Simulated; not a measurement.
Input and command of a calculation (plane waves; scalar-relativistic PAW potentials unless the input names others):

```yaml
crystal:
  lattice:
    - [3.3608433418, 1.9403838081, 6.0358935962]
    - [-3.3608433418, 1.9403838081, 6.0358935962]
    - [0.0, -3.8807676162, 6.0358935962]
  atoms:
    - { symbol: In, position: [0.3547257792, 0.3547257792, 0.3547257792] }
    - { symbol: In, position: [0.1452742208, 0.1452742208, 0.1452742208] }
    - { symbol: In, position: [0.6452742208, 0.6452742208, 0.6452742208] }
    - { symbol: In, position: [0.8547257792, 0.8547257792, 0.8547257792] }
    - { symbol: S, position: [0.5478193196, 0.9521806804, 0.25] }
    - { symbol: S, position: [0.25, 0.5478193196, 0.9521806804] }
    - { symbol: S, position: [0.9521806804, 0.25, 0.5478193196] }
    - { symbol: S, position: [0.4521806804, 0.0478193196, 0.75] }
    - { symbol: S, position: [0.75, 0.4521806804, 0.0478193196] }
    - { symbol: S, position: [0.0478193196, 0.75, 0.4521806804] }
basis:
  ecutwfc: 420
  xc_grid: 3
kpoints:
  mp_grid: { grid: [6, 6, 6] }
hamiltonian:
  xc: pbe
scf:
  occupations: { method: gaussian, width: 0.01 }
  eigensolver: { kind: davidson }
output:
  forces: true
  eigenvalues: true
  stress: true
```

```bash
dft run input.yaml --threads 2 --pin off --max-ram 5120MiB --backend cpu --events-out ev --progress --plain --runs-dir out
```

Abridged log:
```
Basis set: ecut = 420 eV, 4623 PW (Γ), exchange–correlation on 144×144×144 points (27 copies of the dense FFT grid, shifted against one another)
Bands: 54, of which v1, the nominal top of the filled ones, is band 44 counted from 1 (43 counted from 0)
Symmetry: 12 space group operations
k-points: 32 of 216
SCF iter   1: F=—  HF=-27809.007545 eV  |F-HF|=—  |Δ(HF+E_count)|=         —  Δρ=1.07e-3  dr2=1.76e-3  ethr=1.77e-3  ⟨swp⟩=12.5  Hψ=8201  notcnv=1
SCF iter   2: F=—  HF=-27809.010666 eV  |F-HF|=—  |Δ(HF+E_count)|=   3.12e-3  Δρ=5.92e-4  dr2=5.00e-4  ethr=2.00e-6  ⟨swp⟩=7.6  Hψ=7057  notcnv=0  defer=125
SCF iter   3: F=—  HF=-27809.011161 eV  |F-HF|=—  |Δ(HF+E_count)|=   4.95e-4  Δρ=8.64e-5  dr2=1.94e-5  ethr=2.24e-8  ⟨swp⟩=3.7  Hψ=7834  notcnv=0
automatic band count: iteration 3 solves 50 bands in place of 54: the levels show a gap, and the empty bands left out lie too high to hold charge; the band table lists the bands solved (type scf.n_extra_bands for more)
SCF iter   4: F=—  HF=-27809.011177 eV  |F-HF|=—  |Δ(HF+E_count)|=   1.62e-5  Δρ=2.61e-5  dr2=2.90e-6  ethr=2.21e-8  ⟨swp⟩=3.0  Hψ=3572  notcnv=0
SCF iter   5: F=—  HF=-27809.011181 eV  |F-HF|=—  |Δ(HF+E_count)|=   4.23e-6  Δρ=1.33e-5  dr2=4.49e-7  ethr=3.30e-9  ⟨swp⟩=3.3  Hψ=4293  notcnv=0
SCF iter   6: F=-27809.011182 eV  HF=-27809.011182 eV  |F-HF|=2.00e-8  |Δ(HF+E_count)|=   4.72e-7  Δρ=5.92e-6  dr2=9.32e-8  ethr=5.11e-10  ⟨swp⟩=3.8  Hψ=4342  notcnv=0
SCF 1 converged in 6 iterations: F = -27809.011182 eV  dr2 = 9.32e-8
  Residual-converged pass: ⟨swp⟩=3.9  Hψ=4416  notcnv=0  max |occ|·‖R‖ = 6.6e-6 eV (tolerance 6.7e-6 eV) dr2=9.79e-8  dr2_onsite=1.99e-8  max |Δocc| = 4.6e-12
SCF converged after 6 iterations
Free energy (F): -27809.011182 eV
Harris-Foulkes:  -27809.011182 eV  (|F-HF|=2.00e-8)
Internal energy: -27809.011181 eV  (E = F + TS)
E sigma→0 (E₀):  -27809.011181 eV
Entropy (-TS):    0.000000 eV ( 0.000 meV/atom)
Fermi energy:    6.116518 eV
--- Forces (eV/Å), atoms counted from 1 ---
  atom   1  In     0.00000000     0.00000000    -0.00318990
  atom   2  In     0.00000000     0.00000000     0.00318990
  atom   3  In     0.00000000     0.00000000     0.00318990
  atom   4  In     0.00000000     0.00000000    -0.00318990
  atom   5  S      0.00014314     0.00000000     0.00000000
  atom   6  S     -0.00007157     0.00012396     0.00000000
  atom   7  S     -0.00007157    -0.00012396     0.00000000
  atom   8  S     -0.00014314     0.00000000     0.00000000
  atom   9  S      0.00007157    -0.00012396     0.00000000
  atom  10  S      0.00007157     0.00012396     0.00000000
--- Stress (GPa, compression-positive) ---
       -1.942504       0.000000       0.000000
        0.000000      -1.942504       0.000000
        0.000000       0.000000      -1.934447
  P = ⅓ Tr σ = -1.9398 GPa (-19.398 kbar)
```

Apart from outputs, empty bands and the relaxation, which only the reference makes, the input differs from a reference run on usual settings in scf.eigensolver.kind: not typed → "davidson"; basis.xc_grid: not typed → 3. The reference, at the same geometry, ended its own course with pressure -1.94 GPa, largest force 0.003 eV/Å, gap on the mesh 0.06 eV. This run converged in 6 SCF iterations with an energy at zero smearing within 0.01 meV/atom of the reference's, pressure -1.94 GPa, largest force 0.003 eV/Å, gap on the mesh 0.06 eV.

The run took 19 s on 2 threads of Arm Neoverse V1, with other jobs on the host, peak memory 0.75 GiB.